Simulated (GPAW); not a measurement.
Crystal: NbW.

```
W Nb
1.0
     1.61743   -2.27363    0.00000
     1.61743    2.27363    0.00000
     0.00000    0.00000    4.59849
W Nb
1 1
Cartesian
  1.6174 0.0000 2.2992
  0.0000 0.0000 0.0000
```

The cell comes from a database or a generator and needn't be the stable form of this composition.

```yaml
Program: GPAW 26.7.0
Task: relaxation of cell and atoms
Functional: PBEsol
Dispersion: D4
Potentials_or_basis: PAW data sets generated in the run's folder for this functional
Cutoff: 600 eV
Basis: pw
k_mesh: 7 × 7 × 4
Occupations: fermi-dirac, width 0.05 eV
Spin: no spin polarisation
```

At the start: pressure -9.9 GPa; volume 16.91 Å³/atom.

Problem. How do energy, volume and symmetry change on relaxing?

Solution. Over 7 steps the energy falls by 25.7 meV/atom and the volume is 16.21 Å³/atom (-4.2 %); space group Cmmm (No. 65, to 0.05 Å).

The path:
```
step  energy change (eV)  largest force (eV/Å)  pressure (GPa)  volume (Å³)
   1              0.0000                0.0000           -9.95        33.82
   2             -0.0367                0.0000           -4.93        33.07
   3             -0.0491                0.0000            0.49        32.35
   4             -0.0497                0.0000            0.27        32.38
   5             -0.0511                0.0000           -0.05        32.42
   6             -0.0512                0.0000           -0.03        32.42
   7             -0.0514                0.0000            0.02        32.41
```

Final structure:
```cif
data_structure
_symmetry_space_group_name_H-M 'P 1'
_symmetry_Int_Tables_number 1
_cell_length_a 2.7679
_cell_length_b 2.7679
_cell_length_c 4.5065
_cell_angle_alpha 90.000
_cell_angle_beta 90.000
_cell_angle_gamma 110.153
_cell_volume 32.41
loop_
_atom_site_label
_atom_site_type_symbol
_atom_site_fract_x
_atom_site_fract_y
_atom_site_fract_z
_atom_site_occupancy
W1 W 0.50000 0.50000 0.50000 1
Nb1 Nb 0.00000 0.00000 0.00000 1
```

Caveat: the real-space grid changes only in steps as the cell moves; pairwise dispersion overbinds metals, which lowers pressure and volume.

Run time: the PBEsol+D4 cell relaxation behind this (2 atoms in its input) took 1.9 min (wall time) on one thread of Arm Neoverse V2. The host was shared with other jobs.
